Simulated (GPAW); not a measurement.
ZrS:

```
CELL_PARAMETERS angstrom
0.00000 2.62500 2.62500
2.62500 0.00000 2.62500
2.62500 2.62500 0.00000
ATOMIC_POSITIONS crystal
Zr 0.00000 0.00000 0.00000
S 0.50000 0.50000 0.50000
```

Base run:

* Program: GPAW 26.7.0
* Functional: RPBE
* Potentials or basis: the program's PAW data sets (release 1.2.1) made for this functional
* Cutoff: 600 eV
* Basis: pw
* k mesh: 9 × 9 × 9
* Occupations: fermi-dirac, width 0.05 eV
* Spin: no spin polarisation

Its results: pressure 0.3 GPa.

**Question.** The run is repeated on the same cell with these changes: functional from RPBE to revPBE; band points from 100 to 60. What comes out?

**Answer.** Pressure -0.4 GPa.

Wall times with 2 atoms in the input: revPBE band structure, 32 s; RPBE band structure, 44 s. They ran on one thread of Arm Neoverse V2. Each time covers all that its run computed. The hosts were shared with other jobs.
